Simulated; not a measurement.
The system is HfTe2.

```xyz
3
Lattice="3.9924 0.0000 0.0000 -1.9962 3.4575 0.0000 0.0000 0.0000 7.0324" Properties=species:S:1:pos:R:3 pbc="T T T"
Hf    0.0000    0.0000    0.0000
Te    1.9962    1.1525    5.2933
Te    0.0000    2.3050    1.7391
```

The cell is a database's computed one.

* Program: an electronic-structure code
* Task: relaxation of cell and atoms
* Functional: PBEsol
* Potentials or basis: built-in PAW
* Cutoff: 420 eV (not typed: the program's choice for these potentials)
* k mesh: 8 × 8 × 4
* Occupations: fermi-dirac, width 0.05 eV
* Spin: no spin polarisation
* Hubbard terms: Hf d U = 5 eV

At the start: volume 32.36 Å³/atom.

Question: How do energy, volume and symmetry change on relaxing?

Answer: It ends after 7 steps and the volume is 32.92 Å³/atom (+1.7 %); space group P-3m1 (No. 164, to 0.05 Å).

The path:
```csv
step,energy change (eV),largest force (eV/Å),volume (Å³)
1,0.0000,0.3408,97.07
2,-0.0327,0.3434,103.69
3,-0.0544,0.0789,101.70
4,-0.0587,0.0034,99.01
5,-0.0593,0.0009,99.05
6,-0.0595,0.0001,98.76
7,-0.0598,0.0002,98.76
```

Final structure:
```
CELL_PARAMETERS angstrom
4.11174 0.00000 0.00000
-2.05587 3.56087 0.00000
0.00000 0.00000 6.74511
ATOMIC_POSITIONS crystal
Hf 0.00000 0.00000 0.00000
Te 0.66667 0.33333 0.74458
Te 0.33333 0.66667 0.25542
```

Caveat: the plane-wave basis is chosen anew once the cell has moved, so the energies of steps on either side of that aren't comparable; this functional lacks dispersion, which binds the layers, so the pressure and a relaxed spacing across them are unreliable; the PAW data sets come from PBE, with cores solved anew for the run's functional, which leaves a small shift of forces and pressure; the U is typed as a test and isn't derived for this compound.

Timing: the PBEsol+U cell relaxation behind this (3 atoms in its input) took 28 s of wall time on 2 threads of Arm Neoverse V2, with a peak memory of 0.51 GiB. Launch command: `dft run input.yaml --threads 2 --pin off --max-ram 5120MiB --backend cpu --events-out ev --progress --plain --runs-dir out`. The host was shared with other jobs. The program was a development build.
